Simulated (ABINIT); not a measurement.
# Li2S (Fm-3m) in ABINIT: settings compared

The runs below take Li2S through relaxation of cell and atoms, single point, with LDA, PBEsol.

Everything below comes from runs of ABINIT 10.8.3 (patched build). Logs are shortened: lines on timing, memory, paths and dates and some standing lists are left out, and cuts for length are marked. The log counts tension as positive stress, the text compression.

## (1) Starting point

The structure is cubic, space group Fm-3m (No. 225). The conventional cell has a = 5.689 Å, b = 5.689 Å, c = 5.689 Å, α = 90.00°, β = 90.00°, γ = 90.00°. S (site symmetry m-3m) is surrounded by 8 Li at 2.46 Å. Li (site symmetry -43m) has 4 S at 2.46 Å as nearest neighbours.

## (2) Relaxation of cell and atoms, LDA

run.abi

```
# Pseudopotentials
pp_dirpath "./"
pseudos "S.upf, Li.upf"

# Structure
acell 4.0227304782 4.0227304782 4.0227304782 Angstrom
rprim
     0.0000000000     0.7071067812     0.7071067812
     0.7071067812     0.0000000000     0.7071067812
     0.7071067812     0.7071067812     0.0000000000
ntypat 2
znucl 16 3
natom 3
typat 1 2 2
chkprim 0
chksymtnons 0
tolsym 1.0e-6
xred
            0.0            0.0            0.0
            3/4            3/4            3/4
            1/4            1/4            1/4

# Plane-wave basis
ecut 37.0
ecutsm 0.5

# k points
kptopt 1
ngkpt 6 6 6
nshiftk 1
shiftk 0.0 0.0 0.0

# Exchange and correlation
ixc 7

# Bands and occupations
nband 10
occopt 3
tsmear 0.05 eV

# SCF cycle
nstep 80
tolvrs 1.0e-12

# Output
iomode 3
prteig 0
prtebands 0
prtwf 0
prtden 0

# Relaxation
ionmov 2
optcell 2
ntime 50
tolmxf 2.0e-5
dilatmx 1.08
```

Potentials or basis: PseudoDojo NC SR LDA v0.4.1 standard.

Started as:

```
abinit run.abi > log 2>&1
```

run.abo:

```text
.Version 10.8.3 of ABINIT
 Symmetries : space group Fm -3 m (#225); Bravais cF (face-center cubic)
================================================================================
 Values of the parameters that define the memory need of the present run
     intxc =       0    ionmov =       2      iscf =       7    lmnmax =       6
     lnmax =       6     mgfft =      48  mpssoang =       3    mqgrid =    3001
     natom =       3  nloc_mem =       1    nspden =       1   nspinor =       1
    nsppol =       1      nsym =      48    n1xccc =    2501    ntypat =       2
    occopt =       3   xclevel =       1
       mpw =        4224          nfft =      110592          nkpt =          16
================================================================================
================================================================================

--------------------------------------------------------------------------------
------------- Echo of variables that govern the present computation ------------
--------------------------------------------------------------------------------
 -outvars: echo values of preprocessed input variables --------
            acell      7.6018588821E+00  7.6018588821E+00  7.6018588821E+00 Bohr
              amu      3.20660000E+01  6.94100000E+00
          chkprim           0
      chksymtnons           0
          dilatmx      1.08000000E+00
             ecut      3.70000000E+01 Hartree
           ecutsm      5.00000000E-01 Hartree
           ionmov           2
              ixc           7
         kptrlatt        6    0    0      0    6    0      0    0    6
          kptrlen      4.56111533E+01
            natom           3
            nband          10
            ngfft          48      48      48
             nkpt          16
            nstep          80
             nsym          48
            ntime          50
           ntypat           2
           occopt           3
          optcell           2
           prtden           0
        prtebands           0
           prteig           0
            prtwf           0
            rprim      0.0000000000E+00  7.0710678120E-01  7.0710678120E-01
                       7.0710678120E-01  0.0000000000E+00  7.0710678120E-01
                       7.0710678120E-01  7.0710678120E-01  0.0000000000E+00
          spgroup         225
           tolmxf      2.00000000E-05
           tolsym      1.00000000E-06
           tolvrs      1.00000000E-12
           tsmear      1.83746611E-03 Hartree
            typat      1  2  2
           xangst      0.0000000000E+00  0.0000000000E+00  0.0000000000E+00
                       4.2667500001E+00  4.2667500001E+00  4.2667500001E+00
                       1.4222500000E+00  1.4222500000E+00  1.4222500000E+00
            xcart      0.0000000000E+00  0.0000000000E+00  0.0000000000E+00
                       8.0629889479E+00  8.0629889479E+00  8.0629889479E+00
                       2.6876629826E+00  2.6876629826E+00  2.6876629826E+00
             xred      0.0000000000E+00  0.0000000000E+00  0.0000000000E+00
                       7.5000000000E-01  7.5000000000E-01  7.5000000000E-01
                       2.5000000000E-01  2.5000000000E-01  2.5000000000E-01
            znucl       16.00000    3.00000

================================================================================

 chkinp: Checking input parameters for consistency.

================================================================================
== DATASET  1 ==================================================================

--- !DatasetInfo
iteration_state: {dtset: 1, }
dimensions: {natom: 3, nkpt: 16, mband: 10, nsppol: 1, nspinor: 1, nspden: 1, mpw: 4224, }
cutoff_energies: {ecut:  37.0, pawecutdg:  -1.0, }
electrons: {nelect:   1.20000000E+01, charge:   0.00000000E+00, occopt:   3.00000000E+00, tsmear:   1.83746611E-03, }
meta: {optdriver: 0, ionmov: 2, optcell: 2, iscf: 7, paral_kgb: 0, }
...

 Exchange-correlation functional for the present dataset will be:
  LDA: Perdew-Wang 92 LSD fit to Ceperley-Alder data - ixc=7
  J.P.Perdew and Y.Wang, PRB 45, 13244 (1992)

 Real(R)+Recip(G) space primitive vectors, cartesian coordinates (Bohr,Bohr^-1):
 R(1)=  0.0000000  5.3753260  5.3753260  G(1)= -0.0930176  0.0930176  0.0930176
 R(2)=  5.3753260  0.0000000  5.3753260  G(2)=  0.0930176 -0.0930176  0.0930176
 R(3)=  5.3753260  5.3753260  0.0000000  G(3)=  0.0930176  0.0930176 -0.0930176
 Unit cell volume ucvol=  3.1063073E+02 bohr^3
 Angles (23,13,12)=  6.00000000E+01  6.00000000E+01  6.00000000E+01 degrees

 getcut: wavevector=  0.0000  0.0000  0.0000  ngfft=  48  48  48
         ecut(hartree)=     43.157   => boxcut(ratio)=   2.13517

--- Pseudopotential description ------------------------------------------------
- pspini: atom type   1  psp file is ./S.upf
  16.00000   6.00000  180309                  znucl, zion, pspdat
12 -1012 2 -1 1132                            pspcod,pspxc,lmax,lloc,mmax
     nproj     2     2     2

- pspini: atom type   2  psp file is ./Li.upf
   3.00000   3.00000  180309                  znucl, zion, pspdat
12 -1012 1 -1 1944                            pspcod,pspxc,lmax,lloc,mmax
     nproj     2     2     0

   1.66497305E+02                                ecore*ucvol(ha*bohr**3)
--------------------------------------------------------------------------------

================================================================================

=== [ionmov= 2] Broyden-Fletcher-Goldfarb-Shanno method (forces)
================================================================================

--- Iteration: ( 1/50) Internal Cycle: (1/1)
--------------------------------------------------------------------------------

---SELF-CONSISTENT-FIELD CONVERGENCE--------------------------------------------

--- !BeginCycle
iteration_state: {dtset: 1, itime: 1, icycle: 1, }
solver: {iscf: 7, nstep: 80, nline: 4, wfoptalg: 0, }
tolerances: {tolvrs: 1.00E-12, }
...

     iter   Etot(hartree)      deltaE(h)  residm     vres2
 ETOT  1  -25.416157875839    -2.542E+01 4.779E-02 1.484E+02
 ETOT  2  -25.443166786387    -2.701E-02 8.864E-04 1.893E+01
 ETOT  3  -25.445165540385    -1.999E-03 1.783E-04 1.390E-01
 ETOT  4  -25.445171827209    -6.287E-06 2.436E-04 8.212E-03
 ETOT  5  -25.445172139918    -3.127E-07 7.495E-05 2.398E-04
 ETOT  6  -25.445172152638    -1.272E-08 8.362E-05 5.880E-06
 ETOT  7  -25.445172152856    -2.174E-10 3.082E-05 4.778E-08
 ETOT  8  -25.445172152859    -3.780E-12 3.489E-05 1.714E-10
 ETOT  9  -25.445172152860    -4.654E-13 1.066E-05 2.833E-13

 At SCF step    9       vres2   =  2.83E-13 < tolvrs=  1.00E-12 =>converged.

 Cartesian components of stress tensor (hartree/bohr^3)
  sigma(1 1)=  8.94118173E-05  sigma(3 2)=  0.00000000E+00
  sigma(2 2)=  8.94118173E-05  sigma(3 1)=  0.00000000E+00
  sigma(3 3)=  8.94118173E-05  sigma(2 1)=  0.00000000E+00
[... 458 lines left out ...]
  0.00000000000000E+00  0.00000000000000E+00  0.00000000000000E+00
  7.50000000000000E-01  7.50000000000000E-01  7.50000000000000E-01
  2.50000000000000E-01  2.50000000000000E-01  2.50000000000000E-01
 Cartesian forces (fcart) [Ha/bohr]; max,rms= 0.00000E+00 0.00000E+00 (free atoms)
 -0.00000000000000E+00 -0.00000000000000E+00 -0.00000000000000E+00
 -0.00000000000000E+00 -0.00000000000000E+00 -0.00000000000000E+00
 -0.00000000000000E+00 -0.00000000000000E+00 -0.00000000000000E+00
 Gradient of E wrt nuclear positions in reduced coordinates (gred)
  0.00000000000000E+00  0.00000000000000E+00  0.00000000000000E+00
  0.00000000000000E+00  0.00000000000000E+00  0.00000000000000E+00
  0.00000000000000E+00  0.00000000000000E+00  0.00000000000000E+00
 Scale of Primitive Cell (acell) [bohr]
  7.43951776841551E+00  7.43951776841551E+00  7.43951776841551E+00
 Real space primitive translations (rprimd) [bohr]
  0.00000000000000E+00  5.26053346280442E+00  5.26053346280442E+00
  5.26053346280442E+00  0.00000000000000E+00  5.26053346280442E+00
  5.26053346280442E+00  5.26053346280442E+00  0.00000000000000E+00
 Unitary Cell Volume (ucvol) [Bohr^3]=  2.91151718794654E+02
 Angles (23,13,12)= [degrees]
  6.00000000000000E+01  6.00000000000000E+01  6.00000000000000E+01
 Lengths [Bohr]
  7.43951776841551E+00  7.43951776841551E+00  7.43951776841551E+00
 Stress tensor in cartesian coordinates (strten) [Ha/bohr^3]
  2.08131691915858E-09  0.00000000000000E+00  0.00000000000000E+00
  0.00000000000000E+00  2.08131691785754E-09  0.00000000000000E+00
  0.00000000000000E+00  0.00000000000000E+00  2.08131691829122E-09
 Total energy (etotal) [Ha]= -2.54460901003124E+01

 Difference of energy with previous step (new-old):
           Absolute (Ha)=-1.64045E-08
           Relative     =-6.44678E-10

 At Broyd/MD step   5, gradients are converged :
  max grad (force/stress) = 2.0813E-07 < tolmxf= 2.0000E-05 ha/bohr (free atoms)

================================================================================

 ----iterations are completed or convergence reached----

 Mean square residual over all n,k,spin=   35.536E-14; max=  53.999E-12
 reduced coordinates (array xred) for    3 atoms
       0.000000000000      0.000000000000      0.000000000000
       0.750000000000      0.750000000000      0.750000000000
       0.250000000000      0.250000000000      0.250000000000
 rms dE/dt=  0.0000E+00; max dE/dt=  0.0000E+00; dE/dt below (all hartree)
    1       0.000000000000      0.000000000000      0.000000000000
    2       0.000000000000      0.000000000000      0.000000000000
    3       0.000000000000      0.000000000000      0.000000000000

 cartesian coordinates (angstrom) at end:
    1      0.00000000000000     0.00000000000000     0.00000000000000
    2      4.17563163573032     4.17563163573032     4.17563163573032
    3      1.39187721191011     1.39187721191011     1.39187721191011

 cartesian forces (hartree/bohr) at end:
    1     -0.00000000000000    -0.00000000000000    -0.00000000000000
    2     -0.00000000000000    -0.00000000000000    -0.00000000000000
    3     -0.00000000000000    -0.00000000000000    -0.00000000000000
 frms,max,avg= 0.0000000E+00 0.0000000E+00   0.000E+00  0.000E+00  0.000E+00 h/b

 cartesian forces (eV/Angstrom) at end:
    1     -0.00000000000000    -0.00000000000000    -0.00000000000000
    2     -0.00000000000000    -0.00000000000000    -0.00000000000000
    3     -0.00000000000000    -0.00000000000000    -0.00000000000000
 frms,max,avg= 0.0000000E+00 0.0000000E+00   0.000E+00  0.000E+00  0.000E+00 e/A
 length scales=  7.439517768416  7.439517768416  7.439517768416 bohr
              =  3.936823260483  3.936823260483  3.936823260483 angstroms
 Fermi (or HOMO) energy (hartree) =   0.10712   Average Vxc (hartree)=  -0.33446
 Eigenvalues (hartree) for nkpt=  16  k points:
 kpt#   1, nband= 10, wtk=  0.00463, kpt=  0.0000  0.0000  0.0000 (reduced coord)
  -1.53537   -1.53305   -0.36316    0.04754    0.04754    0.04754    0.20982    0.26914
   0.26914    0.26914
      occupation numbers for kpt#   1
   2.00000    2.00000    2.00000    2.00000    2.00000    2.00000    0.00000    0.00000
   0.00000    0.00000
 prteigrs : prtvol=0 or 1, do not print more k-points.

--- !EnergyTerms
iteration_state     : {dtset: 1, itime: 5, icycle: 1, }
comment             : Components of total free energy in Hartree
kinetic             :  1.42559349962286E+01
hartree             :  4.58866487535074E+00
xc                  : -6.43841039997526E+00
Ewald energy        : -1.54422139916487E+01
psp_core            :  5.71857536026468E-01
local_psp           : -1.55270416134559E+01
non_local_psp       : -7.45488150283846E+00
internal            : -2.54460901003124E+01
'-kT*entropy'       :  9.38944884163746E-16
total_energy        : -2.54460901003124E+01
total_energy_eV     : -6.92423386169635E+02
band_energy         : -6.87761913246526E+00
...

 Cartesian components of stress tensor (hartree/bohr^3)
  sigma(1 1)=  2.08131692E-09  sigma(3 2)=  0.00000000E+00
  sigma(2 2)=  2.08131692E-09  sigma(3 1)=  0.00000000E+00
  sigma(3 3)=  2.08131692E-09  sigma(2 1)=  0.00000000E+00

-Cartesian components of stress tensor (GPa)         [Pressure= -6.1234E-05 GPa]
- sigma(1 1)=  6.12344579E-05  sigma(3 2)=  0.00000000E+00
- sigma(2 2)=  6.12344578E-05  sigma(3 1)=  0.00000000E+00
- sigma(3 3)=  6.12344578E-05  sigma(2 1)=  0.00000000E+00

== END DATASET(S) ==============================================================
================================================================================

 -outvars: echo values of variables after computation  --------
            acell      7.4395177684E+00  7.4395177684E+00  7.4395177684E+00 Bohr
           etotal     -2.5446090100E+01
            fcart     -0.0000000000E+00 -0.0000000000E+00 -0.0000000000E+00
                      -0.0000000000E+00 -0.0000000000E+00 -0.0000000000E+00
                      -0.0000000000E+00 -0.0000000000E+00 -0.0000000000E+00
            rprim      0.0000000000E+00  7.0710678119E-01  7.0710678119E-01
                       7.0710678119E-01  0.0000000000E+00  7.0710678119E-01
                       7.0710678119E-01  7.0710678119E-01  0.0000000000E+00
           strten      2.0813169192E-09  2.0813169179E-09  2.0813169183E-09
                       0.0000000000E+00  0.0000000000E+00  0.0000000000E+00
           xangst      0.0000000000E+00  0.0000000000E+00  0.0000000000E+00
                       4.1756316357E+00  4.1756316357E+00  4.1756316357E+00
                       1.3918772119E+00  1.3918772119E+00  1.3918772119E+00
             xred      0.0000000000E+00  0.0000000000E+00  0.0000000000E+00
                       7.5000000000E-01  7.5000000000E-01  7.5000000000E-01
                       2.5000000000E-01  2.5000000000E-01  2.5000000000E-01
 Calculation completed.
```

Wall time 84 s (1 thread of Arm Neoverse V1, shared host); peak memory 0.09 GiB.

Results:

| Property | Result |
| --- | --- |
| Free energy | -692.4234 eV |
| Relaxed volume | 14.38 Å³/atom |
| Relaxed cell | a = 3.937 Å, b = 3.937 Å, c = 3.937 Å, α = 60.00°, β = 60.00°, γ = 60.00° |
| Space group after relaxing (to 0.05 Å) | Fm-3m (No. 225) |
| Energy gained by relaxing | 8.3 meV/atom |
| Ionic steps | 5 |
| Pressure after relaxing | 0.0 GPa |
| Band gap on the k mesh | 3.12 eV, indirect (least direct gap 4.42 eV) |

Step by step:
```
step  energy change (eV)  largest force (eV/Å)  pressure (GPa)  volume (Å³)
   1              0.0000                0.0000           -2.63        46.03
   2             -0.0057                0.0000           -2.34        45.66
   3             -0.0249                0.0000            0.20        42.96
   4             -0.0250                0.0000           -0.01        43.16
   5             -0.0250                0.0000            0.00        43.14
```

Final structure:
```xyz
3
Lattice="0.0000 2.7838 2.7838 2.7838 0.0000 2.7838 2.7838 2.7838 0.0000" Properties=species:S:1:pos:R:3 pbc="T T T"
S     0.0000    0.0000    0.0000
Li    4.1756    4.1756    4.1756
Li    1.3919    1.3919    1.3919
```

## (3) Single point, LDA (cell relaxed)

run.abi

```
# Pseudopotentials
pp_dirpath "./"
pseudos "S.upf, Li.upf"

# Structure
acell 3*1.0 Angstrom
rprim
     0.0000000000     2.7837544300     2.7837544300
     2.7837544300     0.0000000000     2.7837544300
     2.7837544300     2.7837544300     0.0000000000
ntypat 2
znucl 16 3
natom 3
typat 1 2 2
xred
     0.0000000000     0.0000000000     0.0000000000
     0.7500000000     0.7500000000     0.7500000000
     0.2500000000     0.2500000000     0.2500000000
chkprim 0
chksymtnons 0
tolsym 1.0e-6

# Plane-wave basis
ecut 37.0

# k points
kptopt 1
ngkpt 6 6 6
nshiftk 1
shiftk 0.0 0.0 0.0

# Exchange and correlation
ixc 7

# Bands and occupations
nband 10
occopt 3
tsmear 0.05 eV

# SCF cycle
nstep 100
tolvrs 1.0e-10

# Output
iomode 3
prtwf 0
prtden 0
prteig 0
prtebands 0
enunit 1
```

Potentials or basis: PseudoDojo NC SR LDA v0.4.1 standard.

Started as:

```
abinit run.abi > log 2>&1
```

It took 15 s on 1 thread of Arm Neoverse V1, shared host; peak memory 0.08 GiB.

It converged, with:

```yaml
Free_energy: -692.4234 eV
Pressure: 0.0 GPa
Band_gap_on_the_k_mesh: 3.12 eV, indirect (least direct gap 4.42 eV)
Valence_electrons_inside_the_program's_atomic_spheres: S 3.96; Li 2.31
```

Levels at points of the mesh, in eV from the valence-band top:
| k point | band 3 | band 4 | band 5 | band 6 | band 7 | band 8 | band 9 | band 10 |
| --- | --- | --- | --- | --- | --- | --- | --- | --- |
| (0.00, 0.00, 0.00) | -11.18 | 0.00 | 0.00 | 0.00 | 4.42 | 6.03 | 6.03 | 6.03 |
| (0.50, 0.00, 0.00) | -10.69 | -3.16 | -0.58 | -0.58 | 6.25 | 6.40 | 6.40 | 8.54 |
| (0.50, 0.50, 0.00) | -10.55 | -2.33 | -1.61 | -1.61 | 3.12 | 7.14 | 11.33 | 11.33 |

(Part 1 of 2 ends here.)
